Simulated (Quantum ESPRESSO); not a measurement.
# KNbO3 (Pm-3m) in Quantum ESPRESSO: a series of runs

The runs below take KNbO3 through phonons, with PBE, WC, rPW86PBE+rVV10.

All numbers are computed with Quantum ESPRESSO 7.5; they aren't measurements. Logs are shortened: lines on timing, memory, paths and dates and some standing lists are left out, and cuts for length are marked.

## 1. The crystal as given

Symmetry: Pm-3m, No. 221, cubic system. The conventional cell has a = 4.029 Å, b = 4.029 Å, c = 4.029 Å, α = 90.00°, β = 90.00°, γ = 90.00°. Nb (site symmetry m-3m) is surrounded by 6 O at 2.01 Å. Around K (site symmetry m-3m) lie 12 O at 2.85 Å. O (site symmetry 4/mmm) has 2 Nb at 2.01 Å as nearest neighbours.

Measurements of this composition are mostly on another form, of space group No. 38.

## 2. Phonons, PBE

pw.in reads:

```
&CONTROL
  calculation = 'scf'
  prefix = 'pwscf'
  outdir = './tmp'
  pseudo_dir = './pseudo'
  tprnfor = .true.
  tstress = .true.
  disk_io = 'low'
/
&SYSTEM
  ibrav = 0
  nat = 5
  ntyp = 3
  ecutwfc = 36
  ecutrho = 216
  nbnd = 28
  occupations = 'smearing'
  smearing = 'fd'
  degauss = 0.00367493
/
&ELECTRONS
  conv_thr = 1d-09
  electron_maxstep = 120
  mixing_beta = 0.5
/
ATOMIC_SPECIES
Nb    92.9064 Nb.GGA_PBE-JTH.UPF
K     39.0983 K.GGA_PBE-JTH.UPF
O     15.9990 O.GGA_PBE-JTH.UPF
CELL_PARAMETERS angstrom
   4.0291827800    0.0000000000    0.0000000000
   0.0000000000    4.0291827800    0.0000000000
   0.0000000000    0.0000000000    4.0291827800
ATOMIC_POSITIONS crystal
Nb     0.5000000000    0.5000000000    0.5000000000
K      0.0000000000    0.0000000000    0.0000000000
O      0.5000000000    0.5000000000    0.0000000000
O      0.5000000000    0.0000000000    0.5000000000
O      0.0000000000    0.5000000000    0.5000000000
K_POINTS automatic
6 6 6 1 1 1
```

relax.in reads:

```
&CONTROL
  calculation = 'vc-relax'
  prefix = 'pwscf'
  outdir = './tmp'
  pseudo_dir = './pseudo'
  tprnfor = .true.
  tstress = .true.
  disk_io = 'low'
  nstep = 40
  forc_conv_thr = 0.0001
  etot_conv_thr = 1d-06
/
&SYSTEM
  ibrav = 0
  nat = 5
  ntyp = 3
  ecutwfc = 36
  ecutrho = 216
  nbnd = 28
  occupations = 'smearing'
  smearing = 'fd'
  degauss = 0.00367493
/
&ELECTRONS
  conv_thr = 1d-09
  electron_maxstep = 120
  mixing_beta = 0.5
/
&IONS
  ion_dynamics = 'bfgs'
/
&CELL
  cell_dynamics = 'bfgs'
  press = 0
  press_conv_thr = 0.2
/
ATOMIC_SPECIES
Nb    92.9064 Nb.GGA_PBE-JTH.UPF
K     39.0983 K.GGA_PBE-JTH.UPF
O     15.9990 O.GGA_PBE-JTH.UPF
CELL_PARAMETERS angstrom
   4.0291827800    0.0000000000    0.0000000000
   0.0000000000    4.0291827800    0.0000000000
   0.0000000000    0.0000000000    4.0291827800
ATOMIC_POSITIONS crystal
Nb     0.5000000000    0.5000000000    0.5000000000
K      0.0000000000    0.0000000000    0.0000000000
O      0.5000000000    0.5000000000    0.0000000000
O      0.5000000000    0.0000000000    0.5000000000
O      0.0000000000    0.5000000000    0.5000000000
K_POINTS automatic
6 6 6 1 1 1
```

scf2.in reads:

```
&CONTROL
  calculation = 'scf'
  prefix = 'pwscf'
  outdir = './tmp'
  pseudo_dir = './pseudo'
  tprnfor = .true.
  tstress = .true.
  disk_io = 'low'
/
&SYSTEM
  ibrav = 0
  nat = 5
  ntyp = 3
  ecutwfc = 36
  ecutrho = 216
  nbnd = 28
  occupations = 'fixed'
/
&ELECTRONS
  conv_thr = 1d-13
  electron_maxstep = 120
  mixing_beta = 0.5
  startingpot = 'file'
  startingwfc = 'file'
/
ATOMIC_SPECIES
Nb    92.9064 Nb.GGA_PBE-JTH.UPF
K     39.0983 K.GGA_PBE-JTH.UPF
O     15.9990 O.GGA_PBE-JTH.UPF
CELL_PARAMETERS angstrom
   4.0153971886    0.0000000000    0.0000000000
   0.0000000000    4.0153971886    0.0000000000
   0.0000000000    0.0000000000    4.0153971886
ATOMIC_POSITIONS crystal
Nb     0.5000000000    0.5000000000    0.5000000000
K      0.0000000000    0.0000000000    0.0000000000
O      0.5000000000    0.5000000000    0.0000000000
O      0.5000000000    0.0000000000    0.5000000000
O      0.0000000000    0.5000000000    0.5000000000
K_POINTS automatic
6 6 6 1 1 1
```

ph.in reads:

```
phonons of KNbO3
&INPUTPH
  prefix = 'pwscf'
  outdir = './tmp'
  tr2_ph = 1d-16
  fildyn = 'dyn'
  niter_ph = 60
  alpha_mix(1) = 0.7
  epsil = .true.
/
0.0000000000 0.0000000000 0.0000000000
```

dynmat.in reads:

```
&INPUT
  fildyn = 'dyn'
  asr = 'crystal'
  lperm = .true.
  filout = 'dynmat.disp'
  fileig = 'dynmat.eig'
/
```

dynmat_lo.in reads:

```
&INPUT
  fildyn = 'dyn'
  asr = 'crystal'
  filout = 'dynmat_lo.disp'
  fileig = 'dynmat_lo.eig'
  q(1) = 0
  q(2) = 0
  q(3) = 1
/
```

Potentials or basis: JTH 2.0 PBE.

Command:

```
> OMP_NUM_THREADS=1 pw.x -in pw.in > pw.out
> OMP_NUM_THREADS=1 pw.x -in relax.in > relax.out
> OMP_NUM_THREADS=1 pw.x -in scf2.in > scf2.out
> OMP_NUM_THREADS=1 ph.x -in ph.in > ph.out
> OMP_NUM_THREADS=1 dynmat.x -in dynmat.in > dynmat.out
> OMP_NUM_THREADS=1 dynmat.x -in dynmat_lo.in > dynmat_lo.out
```

pw.out:

```text
This program is part of the open-source Quantum ESPRESSO suite
     for quantum simulation of materials; please cite
         "P. Giannozzi et al., J. Phys.:Condens. Matter 21 395502 (2009);
         "P. Giannozzi et al., J. Phys.:Condens. Matter 29 465901 (2017);
         "P. Giannozzi et al., J. Chem. Phys. 152 154105 (2020);
     in publications or presentations arising from this work. More details at

     file Nb.GGA_PBE-JTH.UPF: wavefunction(s)  5S 5P 4D 0D renormalized
     file K.GGA_PBE-JTH.UPF: wavefunction(s)  3S 4S 3P 4P 0D renormalized
     file O.GGA_PBE-JTH.UPF: wavefunction(s)  0S 2P 0P renormalized
     Message from routine setup:
     using ibrav=0 with symmetry is DISCOURAGED, use correct ibrav instead

     G-vector sticks info
     --------------------
     sticks:   dense  smooth     PW     G-vecs:    dense   smooth      PW
     Sum         997     665    193                23703    12965    2103

     Using Slab Decomposition

     bravais-lattice index     =            0
     lattice parameter (alat)  =       7.6141  a.u.
     unit-cell volume          =     441.4154 (a.u.)^3
     number of atoms/cell      =            5
     number of atomic types    =            3
     number of electrons       =        40.00
     number of Kohn-Sham states=           28
     kinetic-energy cutoff     =      36.0000  Ry
     charge density cutoff     =     216.0000  Ry
     scf convergence threshold =      1.0E-09
     mixing beta               =       0.5000
     number of iterations used =            8  plain     mixing
     Exchange-correlation= SLA PW PBX PBC
                           (   1   4   3   4   0   0   0)

     celldm(1)=   7.614052  celldm(2)=   0.000000  celldm(3)=   0.000000
     celldm(4)=   0.000000  celldm(5)=   0.000000  celldm(6)=   0.000000

     crystal axes: (cart. coord. in units of alat)
               a(1) = (   1.000000   0.000000   0.000000 )
               a(2) = (   0.000000   1.000000   0.000000 )
               a(3) = (   0.000000   0.000000   1.000000 )

     reciprocal axes: (cart. coord. in units 2 pi/alat)
               b(1) = (  1.000000  0.000000  0.000000 )
               b(2) = (  0.000000  1.000000  0.000000 )
               b(3) = (  0.000000  0.000000  1.000000 )

     PseudoPot. # 1 for Nb read from file:
     Nb.GGA_PBE-JTH.UPF
     Pseudo is Projector augmented-wave + core cor, Zval = 13.0
     Generated using ATOMPAW code
     Shape of augmentation charge: BESSEL
     Using radial grid of 1074 points,  6 beta functions with:
                l(1) =   0
                l(2) =   0
                l(3) =   1
                l(4) =   1
                l(5) =   2
                l(6) =   2
     Q(r) pseudized with 0 coefficients

     PseudoPot. # 2 for K  read from file:
     K.GGA_PBE-JTH.UPF
     Pseudo is Projector augmented-wave + core cor, Zval =  9.0
     Generated using ATOMPAW code
     Shape of augmentation charge: SINC**2
     Using radial grid of 1013 points,  5 beta functions with:
                l(1) =   0
                l(2) =   0
                l(3) =   1
                l(4) =   1
                l(5) =   2
     Q(r) pseudized with 0 coefficients

     PseudoPot. # 3 for O  read from file:
     O.GGA_PBE-JTH.UPF
     Pseudo is Projector augmented-wave + core cor, Zval =  6.0
     Generated using ATOMPAW code
     Shape of augmentation charge: SINC**2
     Using radial grid of  943 points,  4 beta functions with:
                l(1) =   0
                l(2) =   0
                l(3) =   1
                l(4) =   1
     Q(r) pseudized with 0 coefficients

     atomic species   valence    mass     pseudopotential
     Nb               13.00    92.90640     Nb( 1.00)
     K                 9.00    39.09830     K ( 1.00)
     O                 6.00    15.99900     O ( 1.00)

     48 Sym. Ops., with inversion, found

   Cartesian axes

     site n.     atom                  positions (alat units)
         1        Nb     tau(   1) = (   0.5000000   0.5000000   0.5000000  )
         2        K      tau(   2) = (   0.0000000   0.0000000   0.0000000  )
         3        O      tau(   3) = (   0.5000000   0.5000000   0.0000000  )
         4        O      tau(   4) = (   0.5000000   0.0000000   0.5000000  )
         5        O      tau(   5) = (   0.0000000   0.5000000   0.5000000  )

     number of k points=    10  Fermi-Dirac smearing, width (Ry)=  0.0037
                       cart. coord. in units 2pi/alat
        k(    1) = (   0.0833333   0.0833333   0.0833333), wk =   0.0740741
        k(    2) = (   0.0833333   0.0833333   0.2500000), wk =   0.2222222
        k(    3) = (   0.0833333   0.0833333   0.4166667), wk =   0.2222222
        k(    4) = (   0.0833333   0.2500000   0.2500000), wk =   0.2222222
        k(    5) = (   0.0833333   0.2500000   0.4166667), wk =   0.4444444
        k(    6) = (   0.0833333   0.4166667   0.4166667), wk =   0.2222222
        k(    7) = (   0.2500000   0.2500000   0.2500000), wk =   0.0740741
        k(    8) = (   0.2500000   0.2500000   0.4166667), wk =   0.2222222
        k(    9) = (   0.2500000   0.4166667   0.4166667), wk =   0.2222222
        k(   10) = (   0.4166667   0.4166667   0.4166667), wk =   0.0740741

     Dense  grid:    23703 G-vectors     FFT dimensions: (  36,  36,  36)

     Smooth grid:    12965 G-vectors     FFT dimensions: (  30,  30,  30)

     Check: negative core charge=   -0.000008

     Initial potential from superposition of free atoms

     starting charge      39.9790, renormalised to      40.0000
     Starting wfcs are   55 randomized atomic wfcs

     Self-consistent Calculation

     iteration #  1     ecut=    36.00 Ry     beta= 0.50
     Davidson diagonalization with overlap
     ethr =  1.00E-02,  avg # of iterations =  4.0

     total energy              =    -571.76536922 Ry
     estimated scf accuracy    <       2.63762634 Ry

     iteration #  2     ecut=    36.00 Ry     beta= 0.50
     Davidson diagonalization with overlap
     ethr =  6.59E-03,  avg # of iterations =  2.0

     total energy              =    -571.99151594 Ry
     estimated scf accuracy    <       3.78759235 Ry

     iteration #  3     ecut=    36.00 Ry     beta= 0.50
     Davidson diagonalization with overlap
     ethr =  6.59E-03,  avg # of iterations =  2.0

     total energy              =    -572.78163527 Ry
     estimated scf accuracy    <       0.20532928 Ry

     iteration #  4     ecut=    36.00 Ry     beta= 0.50
     Davidson diagonalization with overlap
     ethr =  5.13E-04,  avg # of iterations =  1.1

     total energy              =    -572.74397860 Ry
     estimated scf accuracy    <       0.08530696 Ry

     iteration #  5     ecut=    36.00 Ry     beta= 0.50
     Davidson diagonalization with overlap
     ethr =  2.13E-04,  avg # of iterations =  3.1
[... 22 lines left out ...]
     total energy              =    -572.76909859 Ry
     estimated scf accuracy    <       0.00000021 Ry

     iteration #  9     ecut=    36.00 Ry     beta= 0.50
     Davidson diagonalization with overlap
     ethr =  5.19E-10,  avg # of iterations =  4.7

     total energy              =    -572.76909895 Ry
     estimated scf accuracy    <       0.00000025 Ry

     iteration # 10     ecut=    36.00 Ry     beta= 0.50
     Davidson diagonalization with overlap
     ethr =  5.19E-10,  avg # of iterations =  1.0

     total energy              =    -572.76909879 Ry
     estimated scf accuracy    <       0.00000047 Ry

     iteration # 11     ecut=    36.00 Ry     beta= 0.50
     Davidson diagonalization with overlap
     ethr =  5.19E-10,  avg # of iterations =  2.0

     End of self-consistent calculation

          k = 0.0833 0.0833 0.0833 (  1626 PWs)   bands (ev):

   -46.9395 -22.9938 -22.9932 -22.9932 -19.2659  -8.9842  -8.5592  -8.5592
    -2.8085  -2.8085  -2.7739   5.6055   5.6779   5.6779   6.6550   6.6550
     6.9852   7.1001   7.2078   7.2078   9.9468  10.0179  10.0179  13.7006
    13.7006  15.0899  16.3995  16.3995

          k = 0.0833 0.0833 0.2500 (  1609 PWs)   bands (ev):

   -46.9385 -23.0486 -22.9917 -22.9914 -19.2561  -8.9217  -8.5492  -8.2429
    -2.8009  -2.7976  -2.7290   4.4592   5.4564   5.5917   6.0218   6.0672
     6.6842   6.9493   7.0383   7.1317  10.0297  11.0347  11.0531  13.7060
    15.0910  16.0719  16.9486  17.0616

          k = 0.0833 0.0833 0.4167 (  1613 PWs)   bands (ev):

   -46.9375 -23.1027 -22.9898 -22.9896 -19.2464  -8.9316  -8.5392  -7.8054
    -2.7935  -2.7654  -2.7046   3.2221   5.1688   5.3944   5.7591   5.8153
     6.4956   6.8557   6.8843   7.0801  10.0729  12.0109  12.0251  13.7080
    15.9851  17.0875  17.5547  18.2668

          k = 0.0833 0.2500 0.2500 (  1604 PWs)   bands (ev):

   -46.9375 -23.0470 -23.0455 -22.9897 -19.2488  -8.7935  -8.2999  -8.2146
    -2.8223  -2.7973  -2.7064   4.3331   4.5286   5.0269   5.4621   5.7864
     6.3703   6.8856   6.9327   7.4261  11.0012  11.1400  11.6460  14.3955
    16.1316  16.6257  17.3951  17.6079

          k = 0.0833 0.2500 0.4167 (  1604 PWs)   bands (ev):
[... 20 lines left out ...]
          k = 0.2500 0.2500 0.4167 (  1609 PWs)   bands (ev):

   -46.9356 -23.0975 -23.0423 -23.0416 -19.2364  -8.4077  -8.1774  -7.8187
    -2.8983  -2.8516  -2.7488   3.1892   4.3386   4.3574   4.7260   4.7577
     5.2293   7.2947   7.4166   7.6365  11.7321  12.4083  12.4759  16.1094
    17.1854  17.6137  18.0982  18.2155

          k = 0.2500 0.4167 0.4167 (  1607 PWs)   bands (ev):

   -46.9346 -23.0951 -23.0949 -23.0400 -19.2312  -8.2744  -7.8253  -7.8053
    -2.9255  -2.9149  -2.8317   3.0197   3.4133   4.0802   4.5959   4.7030
     4.8014   7.4940   7.5242   7.9563  12.4641  12.4910  13.0130  16.5764
    17.6639  17.7979  17.9057  18.4273

          k = 0.4167 0.4167 0.4167 (  1616 PWs)   bands (ev):

   -46.9336 -23.0931 -23.0928 -23.0928 -19.2255  -7.8248  -7.7747  -7.7747
    -3.0029  -3.0029  -2.9551   3.0253   3.0253   3.7976   4.2580   4.3541
     4.3541   7.9298   7.9298   7.9930  13.0253  13.0658  13.0658  17.1844
    17.1844  17.1988  18.3978  18.3978

     the Fermi energy is     8.9834 ev

!    total energy              =    -572.76909886 Ry
     total all-electron energy =      -572.769099 Ry
     estimated scf accuracy    <          5.9E-10 Ry
     smearing contrib. (-TS)   =      -0.00000000 Ry
     internal energy E=F+TS    =    -572.76909886 Ry

     The total energy is F=E-TS. E is the sum of the following terms:
     one-electron contribution =     -70.30544843 Ry
     hartree contribution      =      61.14704517 Ry
     xc contribution           =     -45.37901890 Ry
     ewald contribution        =    -205.26041438 Ry
     one-center paw contrib.   =    -312.97126232 Ry

     convergence has been achieved in  11 iterations

     Forces acting on atoms (cartesian axes, Ry/au):

     atom    1 type  1   force =     0.00000000    0.00000000    0.00000000
     atom    2 type  2   force =     0.00000000    0.00000000    0.00000000
     atom    3 type  3   force =     0.00000000    0.00000000    0.00000000
     atom    4 type  3   force =     0.00000000    0.00000000    0.00000000
     atom    5 type  3   force =     0.00000000    0.00000000    0.00000000

     Total force =     0.000000     Total SCF correction =     0.000000

     Computing stress (Cartesian axis) and pressure

          total   stress  (Ry/bohr**3)                   (kbar)     P=      -19.66
  -0.00013362   0.00000000   0.00000000          -19.66        0.00        0.00
   0.00000000  -0.00013362   0.00000000            0.00      -19.66        0.00
   0.00000000   0.00000000  -0.00013362            0.00        0.00      -19.66

=------------------------------------------------------------------------------=
   JOB DONE.
=------------------------------------------------------------------------------=
```

It took 12 min on 1 thread of Arm Neoverse V1, shared host; peak memory 0.14 GiB.

Results:

```
Free energy                                             : -7792.9188 eV
Electronic dielectric tensor (diagonal)                 : 6.38
Born charges (mean of the diagonal)                     : Nb +9.61; K +1.14; O -3.55 e
Highest phonon frequency at Γ, LO-TO splitting left out : 472 cm⁻¹
Most unstable mode                                      : 219i cm⁻¹
```

Levels at points of the mesh, in eV from the valence-band top:
```csv
k point,band 16,band 17,band 18,band 19,band 20,band 21,band 22,band 23,band 24,band 25
"(0.08, 0.08, 0.08)",-1.36,-1.01,-0.91,-0.79,-0.79,1.98,2.05,2.05,5.81,5.81
```

Phonon frequencies in cm⁻¹ (negative: imaginary):
```tsv
q point	frequencies
(0.000, 0.000, 0.000)	-219 -219 -219 -3 -3 -3 186 186 186 257 257 257 472 472 472
```

Electronic dielectric tensor:
```
6.38 0.00 0.00
0.00 6.38 0.00
0.00 0.00 6.38
```

Born effective charge tensors (e):
atom 1, Nb
```
9.61 0.00 0.00
0.00 9.61 0.00
0.00 0.00 9.61
```
atom 2, K
```
1.14 0.00 0.00
0.00 1.14 0.00
0.00 0.00 1.14
```
atom 3, O
```
-1.69  0.00  0.00
 0.00 -1.69  0.00
 0.00  0.00 -7.28
```
atom 4, O
```
-1.69  0.00  0.00
 0.00 -7.28  0.00
 0.00  0.00 -1.69
```
atom 5, O
```
-7.28  0.00  0.00
 0.00 -1.69  0.00
 0.00  0.00 -1.69
```

Optical modes at Γ, degenerate ones joined, polar ones without the macroscopic field:
```tsv
cm⁻¹	components	symmetry	active in	IR intensity, summed ((D/Å)²/amu)
219i	3	T1u	IR	274.10
186	3	T1u	IR	5.93
257	3	T2u	silent	0.00
472	3	T1u	IR	46.36
```

Zone-centre frequencies without and with the macroscopic field along z (cm⁻¹):
```tsv
	optical modes in rising order
without	219i 219i 219i 186 186 186 257 257 257 472 472 472
with the field	219i 219i 179 186 186 257 257 257 403 472 472 759
```

Caveat: some modes are imaginary; the cutoff is too short for stress, so the log's stress isn't used; the cutoff is low for these files, which shifts pressure and relaxed volume; the Born charges break their sum rule by 0.08 e, a sign of too thin a mesh.

(Part 1 of 2 ends here.)
